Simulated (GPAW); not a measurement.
Crystal: Mo3Pt.

```
Pt Mo
1.0
     3.97398    0.00000    0.00000
     0.00000    3.97398    0.00000
     0.00000    0.00000    3.97398
Pt Mo
1 3
Direct
  0.00000 0.00000 0.00000
  0.50000 0.50000 0.00000
  0.50000 0.00000 0.50000
  0.00000 0.50000 0.50000
```

The cell comes from a database or a generator and needn't be the stable form of this composition.

| Property | Result |
| --- | --- |
| Program | GPAW 26.7.0 |
| Task | relaxation of cell and atoms |
| Functional | PBEsol |
| Dispersion | D3(BJ) |
| Potentials or basis | PAW data sets generated in the run's folder for this functional |
| Cutoff | 600 eV |
| Basis | pw |
| k mesh | 7 × 7 × 7 |
| Occupations | fermi-dirac, width 0.05 eV |
| Spin | no spin polarisation |

At the start: pressure -17.5 GPa; volume 15.69 Å³/atom.

Q: How do energy, volume and symmetry change on relaxing?

A: Over 4 steps the energy falls by 58.2 meV/atom and the volume is 14.68 Å³/atom (-6.4 %); space group Pm-3m (No. 221, to 0.05 Å).

Step by step:
```tsv
step	energy change (eV)	largest force (eV/Å)	pressure (GPa)	volume (Å³)
1	0.0000	0.0000	-17.49	62.76
2	-0.1092	0.0000	-13.20	61.62
3	-0.2318	0.0000	1.25	58.47
4	-0.2329	0.0000	-0.07	58.72
```

Final structure:
```cif
data_structure
_symmetry_space_group_name_H-M 'P 1'
_symmetry_Int_Tables_number 1
_cell_length_a 3.8869
_cell_length_b 3.8869
_cell_length_c 3.8869
_cell_angle_alpha 90.000
_cell_angle_beta 90.000
_cell_angle_gamma 90.000
_cell_volume 58.72
loop_
_atom_site_label
_atom_site_type_symbol
_atom_site_fract_x
_atom_site_fract_y
_atom_site_fract_z
_atom_site_occupancy
Pt1 Pt 0.00000 0.00000 0.00000 1
Mo1 Mo 0.50000 0.50000 0.00000 1
Mo2 Mo 0.50000 0.00000 0.50000 1
Mo3 Mo 0.00000 0.50000 0.50000 1
```

Caveat: the real-space grid changes only in steps as the cell moves; pairwise dispersion overbinds metals, which lowers pressure and volume.

Run time: the PBEsol+D3(BJ) cell relaxation behind this (4 atoms in its input) needed 3 min (wall time) on one thread of Arm Neoverse V1. The host was shared, so the time is rough.
